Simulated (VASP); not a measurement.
HfIr3:

```
CELL_PARAMETERS angstrom
3.94306 0.00000 0.00000
0.00000 3.94306 0.00000
0.00000 0.00000 3.94306
ATOMIC_POSITIONS crystal
Hf 0.00000 0.00000 0.00000
Ir 0.00000 0.50000 0.50000
Ir 0.50000 0.50000 0.00000
Ir 0.50000 0.00000 0.50000
```

The cell comes from a database or a generator and needn't be the stable form of this composition.

```yaml
Program: VASP 6.6.1
Task: relaxation of cell and atoms
Functional: PBE
Potentials_or_basis: VASP PAW PBE potentials, release 64 (Hf_pv, Ir)
Cutoff: 600 eV
k_mesh: 4 × 4 × 4
Occupations: gaussian, width 0.1 eV
Spin: no spin polarisation
```

At the start: pressure 4.6 GPa; volume 15.33 Å³/atom.

**Question.** Where does the relaxation end?

**Answer.** Over 3 steps the energy falls by 3.4 meV/atom and the volume is 15.57 Å³/atom (+1.6 %); space group Pm-3m (No. 221, to 0.05 Å).

The path:
```tsv
step	energy change (eV)	largest force (eV/Å)	pressure (GPa)	volume (Å³)
1	0.0000	0.0000	4.56	61.31
2	0.1014	0.0000	-11.74	65.25
3	-0.0134	0.0000	-0.07	62.28
```

Final structure:
```xyz
4
Lattice="3.9639 0.0000 0.0000 0.0000 3.9639 0.0000 0.0000 0.0000 3.9639" Properties=species:S:1:pos:R:3 pbc="T T T"
Hf    0.0000    0.0000    0.0000
Ir    0.0000    1.9820    1.9820
Ir    1.9820    1.9820    0.0000
Ir    1.9820    0.0000    1.9820
```

Caveat: the k mesh is coarse (spacing up to 0.40 Å⁻¹), so the values aren't converged.

Time and hardware: the PBE cell relaxation behind this (4 atoms in its input) took 54 s of wall time on one MPI rank of Intel Xeon Platinum 8488C (Sapphire Rapids). The command was `mpirun -np 1 vasp_std > vasp.out`. The host was shared with other jobs, which can slow a run.
